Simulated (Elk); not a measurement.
**SnSe2: computed DOS**

Space group P-3m1 (No. 164). a = 3.842 Å, b = 3.842 Å, c = 6.486 Å, α = 90.00°, β = 90.00°, γ = 120.00°
```csv
atom,site,symmetry,x,y,z
Sn,1a,-3m.,0.0000,0.0000,0.0000
Se,2d,3m.,0.6667,0.3333,0.7571
```

The runs use the primitive cell with vectors (3.842, 0.000, 0.000), (-1.921, 3.327, 0.000), (0.000, 0.000, 6.486) Å, to which the k mesh refers.

The cell is the one relaxed in the Materials Project (mp-665), not relaxed further here; entries there can be hypothetical.

No spin–orbit coupling, which matters for the heavy atoms here.

Method: DFT, PBE, all-electron APW+lo, Dirac cores, scalar-relativistic bands in Elk 11.2.3 with local patches.

Numerical set-up: a Γ-centred 7×7×4 k mesh, Fermi–Dirac smearing of 0.0272 eV, R·Kmax = 8 on the mean sphere radius, lmax = 10, no spin polarisation; no run of a second program bears this one out, and levels, gaps and moments can depend on Elk's basis and start.

Which of the resolved shells contributes most in the top eV of the valence band?

Se p, with 58 % of all states there; Sn d follows with 2 %.

Tabulate the density of states.

States per eV and cell, averaged over 0.6 eV, from -5.5 to 3.6 eV, with energies (bin centres) from the valence-band top; empty bins are left out. The partial columns, the largest 4 alone, are parts inside the muffin-tin spheres by angular momentum, or the part between the spheres (interstitial), summed over atoms of an element.
| E (eV) | total | Se p | interstitial | Sn p | Sn s |
| --- | --- | --- | --- | --- | --- |
| -5.3 | 0.14 | 0.02 | 0.05 | 0.00 | 0.04 |
| -4.7 | 0.07 | 0.02 | 0.03 | 0.01 | 0.00 |
| -4.1 | 1.41 | 0.48 | 0.71 | 0.18 | 0.00 |
| -3.6 | 1.34 | 0.47 | 0.66 | 0.16 | 0.00 |
| -3.0 | 1.95 | 0.74 | 0.91 | 0.23 | 0.01 |
| -2.4 | 2.73 | 1.12 | 1.21 | 0.31 | 0.01 |
| -1.8 | 1.72 | 0.76 | 0.72 | 0.18 | 0.01 |
| -1.3 | 2.18 | 1.11 | 0.88 | 0.11 | 0.01 |
| -0.7 | 3.92 | 2.21 | 1.51 | 0.07 | 0.01 |
| -0.1 | 1.99 | 1.22 | 0.70 | 0.01 | 0.00 |
| 0.5 | 0.01 | 0.00 | 0.00 | 0.00 | 0.00 |
| 1.1 | 0.48 | 0.17 | 0.18 | 0.00 | 0.10 |
| 1.6 | 1.86 | 0.72 | 0.66 | 0.02 | 0.39 |
| 2.2 | 1.10 | 0.46 | 0.35 | 0.02 | 0.23 |
| 2.8 | 0.01 | 0.00 | 0.00 | 0.00 | 0.00 |
| 3.4 | 0.12 | 0.01 | 0.06 | 0.03 | 0.00 |

Cost: the Elk run behind this (3 atoms in its input) needed 3.8 min on one thread of Arm Neoverse N1. The command was `OMP_NUM_THREADS=1 elk`. The host was shared with other jobs, which can slow a run.
